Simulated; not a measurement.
# ZrO2: a ladder of calculations

Cell of run 1: a computed structure from the Materials Project (it need not be an observed phase), atoms as given.

Space group P2_1/c (No. 14); a = 5.1540, b = 5.2281, c = 5.3297 Å, β = 99.44°.

```
site  Wyckoff  site symmetry       x       y       z
  Zr       4e              1  0.7237  0.9579  0.7904
  O5       4e              1  0.0692  0.1663  0.8438
  O7       4e              1  0.5507  0.2574  0.0214
```

One atom of each set is listed.

Relaxed positions (PBE, cell held):

Zr (0.7234, 0.9573, 0.7904)
O5 (0.0690, 0.1661, 0.8433)
O7 (0.5514, 0.2575, 0.0215)

All runs are DFT with the program (plane waves and PAW, scalar-relativistic unless spin–orbit coupling is named, Γ-centred meshes, Fermi–Dirac smearing where given) in this cell.

Run 1: PBE, atoms as given; 420 eV, 5×5×5 k-points, smearing 0.02 eV.
Run 2: PBE, atoms relaxed; 420 eV, 5×5×5 k-points, smearing 0.02 eV.
Run 3: r2SCAN, at the relaxed atoms; 500 eV, 5×5×5 k-points, smearing 0.02 eV.

| run | Zr V_zz (η) | O5 V_zz (η) | O7 V_zz (η) |
| --- | --- | --- | --- |
| 1 | 5.51 (0.07) | 1.12 (0.63) | 1.11 (0.70) |
| 2 | 5.46 (0.09) | 1.11 (0.68) | 1.11 (0.74) |
| 3 | ? | ? | ? |

V_zz in 10²¹ V/m².

**Question.** Estimate the row of run 3.

**Answer.** Zr: 5.48 (0.08); O5: 1.08 (0.73); O7: 1.14 (0.78). It lies nearest to run 2, from whose tensors on these sites it differs by 0.09 at most (largest principal value of the difference, on O7). Taken one at a time, the positions of the atoms (as given or relaxed) move the tensors on these sites by up to 0.09 (largest principal value of the change, on Zr), the functional (r2SCAN with its higher cutoff) by 0.09 (O7).

Without spin–orbit coupling (the program notes it for Zr) the gradients can shift by some per cent, and by up to a factor of two, as the program warns.

Run times: 3 timed runs behind this (inputs of 12 atoms) took 27 to 67 s of wall time each, on one thread of Arm Neoverse V1. Launch command: `dft run input.yaml --threads 1 --pin off --max-ram 3072MiB --backend cpu --events-out ev --progress --plain --runs-dir out`. The hosts were shared with other jobs. The program was a development build.
